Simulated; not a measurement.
# GdIn3 (Pm-3m): a series of runs

The runs below take GdIn3 through relaxation of cell and atoms, with PBE+D3(BJ), PBE+D4.

Program: an electronic-structure code. These are calculated values, not measurements. Logs are shortened: lines on timing, memory, paths and dates and some standing lists are left out, and cuts for length are marked.

## Step 1: The structure

Symmetry: Pm-3m, No. 221, cubic system. Conventional cell: a = 4.639 Å, b = 4.639 Å, c = 4.639 Å, α = 90.00°, β = 90.00°, γ = 90.00°. Around Gd (site symmetry m-3m) lie 12 In at 3.28 Å. In (site symmetry 4/mmm) has 4 Gd at 3.28 Å and 8 In at 3.28 Å as nearest neighbours.

The cell comes from a database or a generator and needn't be the stable form of this composition.

## Step 2: Relaxation of cell and atoms, PBE+D3(BJ), collinear spin, ferromagnetic start

input.yaml reads:

```yaml
crystal:
  lattice:
    - [4.63934027, 0.0, 0.0]
    - [0.0, 4.63934027, 0.0]
    - [0.0, 0.0, 4.63934027]
  atoms:
    - { symbol: Gd, position: [0.0, 0.0, 0.0], spin: 7.0 }
    - { symbol: In, position: [0.5, 0.5, 0.0] }
    - { symbol: In, position: [0.0, 0.5, 0.5] }
    - { symbol: In, position: [0.5, 0.0, 0.5] }
hamiltonian:
  xc: pbe
  pseudopotentials: { kind: paw }
  dispersion: d3bj
magnetization:
  spin_polarized: true
kpoints:
  mp_grid: { grid: [5, 5, 5] }
scf:
  occupations: { method: fermi_dirac, width: 0.05 }
output:
  forces: true
  stress: true
  eigenvalues: true
relax:
  f_tol: 0.01
  max_steps: 40
  cell: { stress_tol: 0.05 }
```

Potentials or basis: built-in PAW.

Started as:

```sh
dft run input.yaml --threads 2 --pin off --max-ram 5632MiB --backend cpu --events-out ev --progress --plain --runs-dir out
```

Standard output:

```text
Warning: RAYON_NUM_THREADS=2 ignored (pool sized by the plan → 2); use --threads N
Engine: dft, aarch64-unknown-linux-gnu
Pseudopotentials: kind: paw
Pseudopotential: Gd, paw, valence charge 18, recommended cutoff 420 eV (normal), Gd.paw
Pseudopotential: In, paw, valence charge 13, recommended cutoff 420 eV (normal), In.paw
Functional definition: PBE
  parameter kappa = 0.804
  parameter beta = 0.06672455060314922
  exchange = pbe_x(kappa = kappa, mu = beta*pi^2/3)
  correlation = pbe_c(beta = beta)
Crystal: 4 atoms, lattice volume = 99.855 Å³
Basis set: ecut = 420 eV, 1935 PW (Γ), exchange–correlation on 64×64×64 points (8 copies of the dense FFT grid, shifted against one another)
Bands: 39, of which v1, the nominal top of the filled ones, is band 29 counted from 1 (28 counted from 0)
Symmetry: 48 space group operations
Space group: Pm-3m (ITA 221), of the structure as read, at distance tolerance 4.6e-5 Å
Magnetic group: BNS 221.92 (UNI 1594), of the structure as read, at distance tolerance 4.6e-5 Å
k-points: 10 of 125
Non-local potential: Gd, projectors of the file, l = 0: 3, l = 1: 2, l = 2: 2, l = 3: 3
Non-local potential: In, projectors of the file, l = 0: 2, l = 1: 2, l = 2: 2, l = 3: 2
PAW form: soft (Blöchl's): semilocal exchange-correlation on the pseudo side does not see the compensation charge
PAW one-centre angular grid: Gd, 590 points (default); XC on 64 Gauss nodes
PAW one-centre angular grid: In, 590 points (default); XC on 64 Gauss nodes
Initial density: superposition of atomic densities (chi_scale 0.1, normalization cell, long waves kept (reshape's long-wave potential 0.00 eV rms))
Starting moments: Σ|m| = 7 μB on 1 of 4 sites
Initial wavefunctions: pseudopotential atomic-orbital guess
Functional: x = pbe(κ = 0.804, μ = 0.2195149727645171), c = pbe(β = 0.06672455060314922)
SCF iter   1: F=—  HF=-26130.167270 eV  |F-HF|=—  |Δ(HF+E_count)|=         —  Δρ=2.11e-2 (↑2.11e-2 ↓1.93e-2)  dr2=4.01e0  dr2_m=4.23e-2  M=6.597 μB ∫|m|=7.049 μB  β_m=0.30  ethr=3.10e-3  ⟨swp⟩=6.4  Hψ=3037  notcnv=0
Mixer restart at iter 1: flushing history
preconditioner: auto → Kerker (q_TF=auto, 2.485 Å⁻¹)  [metal: Δε(μ)=0.121 eV  Ē_g=12.734 eV  σ=0.050 eV  W_gap=0.47  n_scr=26 (ndim 8)  ℏωp=27.6 eV  f_vac=0.000  D(μ)=3.36/eV (n_scr^D=26)]
spin=Collinear: Kerker preconditioning applied to the charge; magnetization (m = ρ↑ − ρ↓) channel mixes plain (no charge-response kernel on spin).
SCF iter   2: F=—  HF=-26129.516757 eV  |F-HF|=—  |Δ(HF+E_count)|=   6.51e-1  Δρ=1.48e-2 (↑1.38e-2 ↓1.48e-2)  dr2=1.85e0  dr2_m=2.88e-2  M=6.637 μB ∫|m|=7.063 μB  β_m=0.52  ethr=3.10e-3  ⟨swp⟩=3.3  Hψ=1304  notcnv=0  defer=32
SCF iter   3: F=—  HF=-26129.127623 eV  |F-HF|=—  |Δ(HF+E_count)|=   3.89e-1  Δρ=6.91e-3 (↑6.53e-3 ↓6.91e-3)  dr2=2.07e-1  dr2_m=1.93e-2  M=6.734 μB ∫|m|=7.090 μB  β_m=0.56  ethr=3.10e-3  ⟨swp⟩=3.4  Hψ=1486  notcnv=0  defer=34
SCF iter   4: F=—  HF=-26129.103893 eV  |F-HF|=—  |Δ(HF+E_count)|=   2.37e-2  Δρ=5.97e-3 (↑1.83e-3 ↓5.97e-3)  dr2=4.41e-2  dr2_m=8.63e-3  M=6.801 μB ∫|m|=7.127 μB  β_m=0.77  ethr=3.63e-4  ⟨swp⟩=3.0  Hψ=1129  notcnv=0  defer=33
SCF iter   5: F=—  HF=-26129.164987 eV  |F-HF|=—  |Δ(HF+E_count)|=   6.11e-2  Δρ=2.95e-3 (↑8.89e-4 ↓2.95e-3)  dr2=1.96e-2  dr2_m=2.21e-3  M=6.881 μB ∫|m|=7.175 μB  β_m=0.88  ethr=7.73e-5  ⟨swp⟩=2.8  Hψ=1694  notcnv=0  defer=35
SCF iter   6: F=—  HF=-26129.165501 eV  |F-HF|=—  |Δ(HF+E_count)|=   5.14e-4  Δρ=5.49e-4 (↑2.88e-4 ↓5.49e-4)  dr2=3.76e-4  dr2_m=4.13e-5  M=6.907 μB ∫|m|=7.202 μB  β_m=0.94  ethr=3.45e-5  ⟨swp⟩=2.9  Hψ=1589  notcnv=0  defer=35
SCF iter   7: F=—  HF=-26129.166794 eV  |F-HF|=—  |Δ(HF+E_count)|=   1.29e-3  Δρ=7.94e-5 (↑6.31e-5 ↓7.94e-5)  dr2=3.01e-5  dr2_m=2.54e-7  M=6.897 μB ∫|m|=7.195 μB  β_m=0.97  ethr=6.60e-7  ⟨swp⟩=2.0  Hψ=1493  notcnv=0  defer=35
SCF iter   8: F=—  HF=-26129.166808 eV  |F-HF|=—  |Δ(HF+E_count)|=   1.36e-5  Δρ=2.32e-5 (↑1.66e-5 ↓2.32e-5)  dr2=1.88e-6  dr2_m=5.23e-8  M=6.895 μB ∫|m|=7.194 μB  β_m=0.99  ethr=5.29e-8  ⟨swp⟩=2.0  Hψ=1214  notcnv=0  defer=35
SCF iter   9: F=—  HF=-26129.166808 eV  |F-HF|=—  |Δ(HF+E_count)|=   1.53e-7  Δρ=6.73e-6 (↑6.73e-6 ↓5.92e-6)  dr2=2.34e-7  dr2_m=6.07e-9  M=6.896 μB ∫|m|=7.194 μB  β_m=0.99  ethr=3.30e-9  ⟨swp⟩=2.1  Hψ=1286  notcnv=0  defer=35
SCF iter  10: F=—  HF=-26129.166808 eV  |F-HF|=—  |Δ(HF+E_count)|=   3.28e-8  Δρ=3.34e-6 (↑1.25e-6 ↓3.34e-6)  dr2=2.09e-8  dr2_m=2.75e-9  M=6.896 μB ∫|m|=7.194 μB  β_m=1.00  ethr=4.11e-10  ⟨swp⟩=2.0  Hψ=1151  notcnv=0  defer=35
SCF iter  11: F=-26129.166808 eV  HF=-26129.166808 eV  |F-HF|=4.80e-10  |Δ(HF+E_count)|=   1.87e-8  Δρ=7.07e-7 (↑3.31e-7 ↓7.07e-7)  dr2=8.73e-10  dr2_m=1.09e-10  M=6.896 μB ∫|m|=7.194 μB  ethr=3.66e-11  ⟨swp⟩=8.6  Hψ=3113  notcnv=0
SCF 1 converged in 11 iterations: F = -26129.166808 eV  dr2 = 8.73e-10
relax step   1: F+E_penalty+E_count = -26129.16680765 eV  Δ(F+E_penalty+E_count) = +0.000e0 eV  max|allowed force component| = 2.339e-28 eV/Å  Δτ_max = 0.0000 Å  P = -1.620 GPa  Ω = 99.855 Å³  (11 SCF iters, dr2 threshold 1.00e-7 eV, accepted)
Crystal: 4 atoms, lattice volume = 95.870 Å³
Basis set: ecut = 420 eV, 1863 PW (Γ), exchange–correlation on 64×64×64 points (8 copies of the dense FFT grid, shifted against one another)
Initial density: handed on by an earlier stage of this run
Starting moments: Σ|m| = 7 μB on 1 of 4 sites; this step starts from the density that it was given
Initial wavefunctions: those handed on with the density
iter 1 solved again at ethr=2.65e-5 eV; its pass at ethr=3.10e-3 eV (dr2=1.51e-2 eV) is discarded
[... 26 lines left out ...]
iter 1 solved again at ethr=8.26e-9 eV; its pass at ethr=3.10e-3 eV (dr2=4.71e-6 eV) is discarded
SCF iter   1: F=—  HF=-26129.181834 eV  |F-HF|=—  |Δ(HF+E_count)|=         —  Δρ=3.01e-5 (↑2.55e-5 ↓3.01e-5)  dr2=4.45e-7  dr2_m=1.26e-7  M=6.901 μB ∫|m|=7.188 μB  β_m=0.65  ethr=8.26e-9  ⟨swp⟩=4.0  Hψ=5730  notcnv=0
preconditioner: auto → Kerker (q_TF=auto, 2.497 Å⁻¹)  [metal: Δε(μ)=0.051 eV  Ē_g=13.811 eV  σ=0.050 eV  W_gap=0.24  n_scr=26 (ndim 8)  ℏωp=28.0 eV  f_vac=0.000  D(μ)=2.38/eV (n_scr^D=18)]
spin=Collinear: Kerker preconditioning applied to the charge; magnetization (m = ρ↑ − ρ↓) channel mixes plain (no charge-response kernel on spin).
SCF iter   2: F=—  HF=-26129.181834 eV  |F-HF|=—  |Δ(HF+E_count)|=   2.02e-7  Δρ=1.10e-5 (↑9.23e-6 ↓1.10e-5)  dr2=7.88e-8  dr2_m=1.86e-8  M=6.901 μB ∫|m|=7.188 μB  β_m=0.57  ethr=7.81e-10  ⟨swp⟩=2.0  Hψ=1183  notcnv=0
SCF iter   3: F=—  HF=-26129.181834 eV  |F-HF|=—  |Δ(HF+E_count)|=   6.85e-8  Δρ=3.63e-6 (↑3.16e-6 ↓3.63e-6)  dr2=1.68e-8  dr2_m=1.57e-9  M=6.901 μB ∫|m|=7.188 μB  β_m=0.79  ethr=1.38e-10  ⟨swp⟩=2.0  Hψ=1084  notcnv=0
SCF iter   4: F=—  HF=-26129.181834 eV  |F-HF|=—  |Δ(HF+E_count)|=   4.73e-9  Δρ=4.73e-7 (↑4.08e-7 ↓4.73e-7)  dr2=1.45e-10  dr2_m=1.31e-10  M=6.901 μB ∫|m|=7.188 μB  β_m=0.89  ethr=2.94e-11  ⟨swp⟩=2.0  Hψ=1311  notcnv=0
SCF iter   5: F=—  HF=-26129.181834 eV  |F-HF|=—  |Δ(HF+E_count)|=  4.37e-11  Δρ=4.47e-7 (↑2.92e-7 ↓4.47e-7)  dr2=5.59e-10  dr2_m=6.40e-12  M=6.901 μB ∫|m|=7.188 μB  β_m=0.77  ethr=1.00e-12  ⟨swp⟩=2.0  Hψ=1354  notcnv=0
SCF iter   6: F=—  HF=-26129.181834 eV  |F-HF|=—  |Δ(HF+E_count)|=  9.46e-11  Δρ=9.54e-8 (↑4.65e-8 ↓9.54e-8)  dr2=2.04e-11  dr2_m=1.65e-12  M=6.901 μB ∫|m|=7.188 μB  β_m=0.88  ethr=1.00e-12  ⟨swp⟩=2.0  Hψ=1348  notcnv=0
SCF iter   7: F=-26129.181834 eV  HF=-26129.181834 eV  |F-HF|=1.09e-11  |Δ(HF+E_count)|=  3.64e-12  Δρ=2.72e-8 (↑1.07e-8 ↓2.72e-8)  dr2=8.27e-13  dr2_m=1.10e-13  M=6.901 μB ∫|m|=7.188 μB  ethr=1.00e-12  ⟨swp⟩=3.0  Hψ=2642  notcnv=0
SCF 4 converged in 7 iterations: F = -26129.181834 eV  dr2 = 8.27e-13
relax step   4: F+E_penalty+E_count = -26129.18183397 eV  Δ(F+E_penalty+E_count) = +7.969e-4 eV  max|allowed force component| = 2.439e-29 eV/Å  Δτ_max = 0.0000 Å  P = -0.040 GPa  Ω = 97.033 Å³  stress off target by 4.00e-2 GPa  SCF on the basis re-selected at this cell (its energy is not comparable with the rows above)  (7 SCF iters)
basis re-selected at this cell: Δ(F+E_penalty+E_count) = +7.969e-4 eV, ΔP = +0.000 GPa vs the last step (what re-selecting the basis moved, of the pressure what is left beyond the Pulay correction that the steps carried, after the strain that the cell walked since its last selection, with what the two solves' SCF thresholds leave and, on support functions, any second-order correction that the steps lacked; it is no measure of the basis error at this ecutwfc). This SCF's stress stands 4.00e-2 GPa from its target on what of the cell is left free (relax.cell.stress_tol is 5.00e-2 GPa) and its largest allowed force component is 2.44e-29 eV/Å (relax.f_tol is 1.00e-2 eV/Å): within both
SCF converged after 7 iterations
Magnetization: 6.9009 μB (31.9505 up, 25.0495 down)
Absolute magnetization: 7.1834 μB (∫|ρ↑−ρ↓|, with the PAW one-centre terms)
Spin contamination: 0.1499 ħ² per cell (⟨S²⟩ above its minimum at these occupations)
Per-site moments (μB) at R_I (Å): [(6.974833999399831, 1.3403426174970776), (-0.03407459369648741, 1.3403426174970776), (-0.034074593696488555, 1.3403426174970776), (-0.034074593696487965, 1.3403426174970776)]
Free energy (F): -26129.181834 eV
Harris-Foulkes:  -26129.181834 eV  (|F-HF|=1.09e-11)
Internal energy: -26129.162084 eV  (E = F + TS)
E sigma→0 (E₀):  -26129.171959 eV
Entropy (-TS):   -0.019750 eV (-4.938 meV/atom)
Fermi energy:    12.660956 eV
--- Per-component energies (eV) ---
  E_band       = 6.544418
  E_kinetic    = 1133.918545
  E_local      = -4958.609450  (includes V_loc(G=0)·N_el)
  E_nonlocal   = 1388.192755
  E_hartree    = 2003.138802
  E_xc         = -882.885173
  E_vxc        = -555.697496  (∫ρ·V_xc dr)
  E_paw        = -18910.127161  (= ΣΔE_a)
  E_vpaw       = -1007.537611  (= ΣTr[D̂ρ^β])
  E_aug_tail   = 0.000079  (compensation charges beyond the density's cutoff)
  E_ewald      = -5901.106443
  E_disp       = -1.684038  (pairwise vdW)
  E_smearing   = -0.019750  (= −TS)
  E_closure    = 0.000000  (closes the sum)
  Σ components = -26129.181834   (vs F -26129.181834, Δ=0.00e0)
--- Forces (eV/Å), atoms counted from 1 ---
  atom   1  Gd     0.00000000    -0.00000000     0.00000000
  atom   2  In    -0.00000000    -0.00000000     0.00000000
  atom   3  In    -0.00000000     0.00000000     0.00000000
  atom   4  In     0.00000000     0.00000000    -0.00000000
  max |Σ_I F_I| component: 2.87e-29 eV/Å
--- Stress (GPa, compression-positive) ---
       -0.040013       0.000000       0.000000
        0.000000      -0.040013       0.000000
        0.000000       0.000000      -0.040013
  P = ⅓ Tr σ = -0.0400 GPa (-0.400 kbar)
--- Band table (eV; the first three rows and the last of 20) ---
  k-point 0 ↑: bands = ["-32.2538", "-9.7226", "-9.7226", "-9.7226", "-1.9708", "-1.9708", "-1.9708", "-1.9684", "-1.7860", "-1.7860", "-1.6367", "-1.6367", "-1.6367", "-1.5266", "-1.5266", "-1.3786", "-1.3450", "-1.3450", "-1.3450", "3.4954", "8.2632", "8.2632", "8.2632", "8.2678", "8.2678", "8.2678", "8.2890", "9.9012", "9.9012", "11.4172", "11.4172", "11.4172", "14.7645", "14.7645", "14.7645", "15.6630", "16.5141", "16.5141", "16.9207"]
  k-point 1 ↑: bands = ["-32.2535", "-9.7410", "-9.7239", "-9.7239", "-1.9588", "-1.9264", "-1.9178", "-1.9178", "-1.7724", "-1.7488", "-1.6487", "-1.6280", "-1.6280", "-1.5565", "-1.5259", "-1.4076", "-1.4076", "-1.4073", "-1.3449", "3.8316", "8.1888", "8.2532", "8.2680", "8.2680", "8.2756", "8.2756", "8.2892", "8.4854", "10.1732", "11.3935", "11.3935", "12.4390", "14.2905", "14.4111", "14.4111", "14.7812", "16.2571", "17.3715", "17.7849"]
  k-point 2 ↑: bands = ["-32.2530", "-9.7704", "-9.7260", "-9.7260", "-1.9369", "-1.8351", "-1.7786", "-1.7786", "-1.7450", "-1.6705", "-1.6656", "-1.6343", "-1.6260", "-1.6260", "-1.5501", "-1.5501", "-1.5293", "-1.4720", "-1.3449", "4.7880", "6.4686", "8.2330", "8.2723", "8.2723", "8.2782", "8.2895", "8.2930", "8.2930", "10.9859", "11.2846", "11.2846", "12.3571", "13.9072", "14.4344", "14.4344", "14.8092", "16.0862", "16.6286", "17.1843"]
  k-point 9 ↓: bands = ["-29.1905", "-7.5521", "-7.5455", "-7.5455", "-1.8661", "-1.8318", "-1.8283", "-1.8283", "-1.7798", "-1.7798", "-1.7459", "-1.6343", "-1.6007", "-1.6007", "-1.5895", "-1.5895", "-1.4296", "-1.4296", "-1.3890", "6.8816", "7.9474", "7.9474", "9.7589", "10.9724", "10.9724", "10.9807", "13.3990", "13.4111", "13.4111", "13.4460", "13.4460", "13.4511", "13.5263", "15.9973", "16.6156", "16.6156", "17.8217", "17.8217", "18.2873"]
--- Relaxed structure (3 steps of the walk, 3 accepted, 1 SCFs on fresh bases) ---
  F+E_penalty+E_count = -26129.18183397 eV   max|allowed force component| = 2.439e-29 eV/Å   (the final SCF, on the basis selected at the relaxed cell)
  cell:  # Å, volume = 97.0333 Å³
    - [4.595225958523687, 3.2901303216615278e-34, -1.2839532962581572e-34]
    - [5.216060266048763e-34, 4.595225958523687, 1.2839532962581572e-34]
    - [1.2839532962581572e-34, 6.419766481290786e-35, 4.595225958523687]
  atoms:
    - { symbol: Gd, position: [-4.151301332347439e-35, 2.8918570479246315e-36, 6.486408332011457e-37] }
    - { symbol: In, position: [0.5, 0.5, -1.0810680552974868e-36] }
    - { symbol: In, position: [1.383767110780224e-35, 0.5, 0.5] }
    - { symbol: In, position: [0.5, -1.324308367701905e-36, 0.5] }
```

Wall time 12 s (2 threads of Arm Neoverse V2, shared host); peak memory 0.41 GiB.

What came out:

```yaml
Free_energy: -26129.1818 eV
Relaxed_volume: 24.26 Å³/atom
Relaxed_cell: a = 4.595 Å, b = 4.595 Å, c = 4.595 Å, α = 90.00°, β = 90.00°, γ = 90.00°
Space_group_after_relaxing_to_0.05_Å: Pm-3m (No. 221)
Energy_gained_by_relaxing: 3.8 meV/atom
Ionic_steps: 4
Pressure_after_relaxing: 0.0 GPa
Band_gap_on_the_k_mesh: none (metal or under the smearing width)
Net_moment: 6.90 μB per cell
Absolute_moment: 7.18 μB per cell
Site_moments: Gd +6.97; In -0.03 μB
```

Step by step:
```
step  energy change (eV)  largest force (eV/Å)  volume (Å³)
   1              0.0000                0.0000        99.85
   2             -0.0138                0.0000        95.87
   3             -0.0158                0.0000        97.03
   4             -0.0150                0.0000        97.03
```

Final structure:
```xyz
4
Lattice="4.5952 0.0000 0.0000 0.0000 4.5952 0.0000 0.0000 0.0000 4.5952" Properties=species:S:1:pos:R:3 pbc="T T T"
Gd    0.0000    0.0000    0.0000
In    2.2976    2.2976    0.0000
In    0.0000    2.2976    2.2976
In    2.2976    0.0000    2.2976
```

Levels at points of the mesh, in eV from the Fermi level:
Spin up:
```tsv
k point	band 29	band 30	band 31	band 32	band 33	band 34	band 35	band 36
(0.00, 0.00, 0.00)	-2.76	-1.24	-1.24	-1.24	2.10	2.10	2.10	3.00
```
Spin down:
```csv
k point,band 22,band 23,band 24,band 25,band 26,band 27,band 28,band 29
"(0.00, 0.00, 0.00)",-2.67,-1.31,-1.31,-1.31,0.61,0.61,0.61,0.79
```

Caveat: the plane-wave basis is chosen anew once the cell has moved, so the energies of steps on either side of that aren't comparable; spin-orbit coupling is left out, which moves the levels of the heavy elements; without U or exact exchange the f levels are misplaced, which can shift volumes; pairwise dispersion overbinds metals, which lowers pressure and volume. The state reached can hang on the start; a lower one may exist.

## Step 3: Relaxation of cell and atoms, PBE+D4, collinear spin, ferromagnetic start

Edit input.yaml of step 2 so:

```diff
@@ -13,3 +13,3 @@
   pseudopotentials: { kind: paw }
-  dispersion: d3bj
+  dispersion: d4
 magnetization:
```

Potentials or basis: built-in PAW.

Started as:

```sh
dft run input.yaml --threads 2 --pin off --max-ram 5632MiB --backend cpu --events-out ev --progress --plain --runs-dir out
```

Wall time 12 s (2 threads of Arm Neoverse V2, shared host); peak memory 0.41 GiB.

It converged, with:

| Item | Value |
| --- | --- |
| Free energy | -26129.0603 eV |
| Relaxed volume | 24.40 Å³/atom |
| Relaxed cell | a = 4.604 Å, b = 4.604 Å, c = 4.604 Å, α = 90.00°, β = 90.00°, γ = 90.00° |
| Space group after relaxing (to 0.05 Å) | Pm-3m (No. 221) |
| Energy gained by relaxing | 2.3 meV/atom |
| Ionic steps | 4 |
| Pressure after relaxing | 0.0 GPa |
| Band gap on the k mesh | none (metal or under the smearing width) |
| Net moment | 6.90 μB per cell |
| Absolute moment | 7.19 μB per cell |
| Site moments | Gd +6.98; In -0.03 μB |

Step by step:
```
step  energy change (eV)  largest force (eV/Å)  volume (Å³)
   1              0.0000                0.0000        99.85
   2             -0.0088                0.0000        96.69
   3             -0.0100                0.0000        97.61
   4             -0.0093                0.0000        97.61
```

Final structure:
```xyz
4
Lattice="4.6043 0.0000 0.0000 0.0000 4.6043 0.0000 0.0000 0.0000 4.6043" Properties=species:S:1:pos:R:3 pbc="T T T"
Gd    0.0000    0.0000    0.0000
In    2.3021    2.3021    0.0000
In    0.0000    2.3021    2.3021
In    2.3021    0.0000    2.3021
```

Levels at points of the mesh, in eV from the Fermi level:
Spin up:
| k point | band 28 | band 29 | band 30 | band 31 | band 32 | band 33 | band 34 | band 35 | band 36 | band 37 |
| --- | --- | --- | --- | --- | --- | --- | --- | --- | --- | --- |
| (0.00, 0.00, 0.00) | -2.76 | -2.76 | -1.23 | -1.23 | -1.23 | 2.10 | 2.10 | 2.10 | 2.99 | 3.82 |
Spin down:
```tsv
k point	band 21	band 22	band 23	band 24	band 25	band 26	band 27	band 28	band 29	band 30
(0.00, 0.00, 0.00)	-2.67	-2.67	-1.30	-1.30	-1.30	0.60	0.60	0.60	0.78	0.92
```

Caveat: the plane-wave basis is chosen anew once the cell has moved, so the energies of steps on either side of that aren't comparable; spin-orbit coupling is left out, which moves the levels of the heavy elements; without U or exact exchange the f levels are misplaced, which can shift volumes; pairwise dispersion overbinds metals, which lowers pressure and volume. The state reached can hang on the start; a lower one may exist.
